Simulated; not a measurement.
**F vacancy across 4 hosts**

Each run holds one such defect in a supercell of its host and relaxes the ions at the host's lattice; DFT with the program (plane waves and PAW, scalar-relativistic, PBE). A charged cell has a uniform background.

| host | source of the cell | atoms in the cell | neighbours in the host (Å) | after relaxing (Å) | change (%) | gap on the mesh (eV) | absolute moment (μB) |
| --- | --- | --- | --- | --- | --- | --- | --- |
| LiF (Fm-3m, rock salt, cell charge +1) | COD | 53 | 6 Li at 2.01 | 2.21 | +9.9 | 7.3 | run without spin |
| CaF2 (Pnma, cell charge +1) | MP | 47 | 4 Ca at 2.29–2.34 | 2.40–2.48 | +5.0 | 7.0 | run without spin |
| YF3 (Pnma, cell charge +1) | MP | 31 | 3 Y at 2.30–2.48 | ? | ? | ? | run without spin |
| CaF2 (Fm-3m, fluorite, cell charge +1) | MP | 23 | 4 Ca at 2.39 | 2.49 | +4.4 | 6.5 | run without spin |
| PbF2 (Fm-3m, fluorite) | MP | 23 | 4 Pb at 2.56 | 2.54 | -0.7 | none | 0.1 |
| PbF2 (Pnma, cell charge +1) | MP | 23 | 3 Pb at 2.43–2.63 | 2.68–2.74 | +6.0 | 3.9 | run without spin |

Question: Estimate the withheld values for YF3 (Pnma, cell charge +1).

Answer: after relaxing (Å): 2.40–2.71; change (%): +6.0; gap on the mesh (eV): 6.5. The neighbours move outwards in 5 and inwards in 1 of the 6 cells. The change is +9.9 % in LiF (Fm-3m, rock salt, cell charge +1) at one end and -0.7 % in PbF2 (Fm-3m, fluorite) at the other. The cells differ in charge, which moves the neighbours as the host does.

A straight line through the other 5 rows, relaxed distance = 0.665 + 0.766 × host's bond length (rms miss 0.06 Å), gives 2.47 Å for host's bond length = 2.36, inside the range of the rows; the run gives 2.50 Å, no farther from the line than the rows themselves.

The perfect cells hold 24 to 54 atoms, so the defects feel their images. No gap above 0.1 eV remains in the cell of PbF2 (Fm-3m, fluorite), so the state there may be spread over the cell or only partly filled; the count of electrons, a small gap of the host in PBE or the small cell can cause that. The atoms started on their sites, so minima off the site may be missed. Runs in which the defect rebuilt its surroundings (a neighbour moved by more than 0.75 Å, or the shell split) are left out, so the table shows the tamer cases.

Run times: 6 timed runs behind this (inputs of 23 to 53 atoms) took 34 s to 5.6 min of wall time each (median 3 min), on 1 to 4 threads of various Arm Neoverse and Intel Xeon processors. Launch command of the longest: `dft run input.yaml --threads 1 --pin off --max-ram 3072MiB --backend cpu --events-out ev --progress --plain --runs-dir out`. The machines were shared with other jobs. The program was a development build.
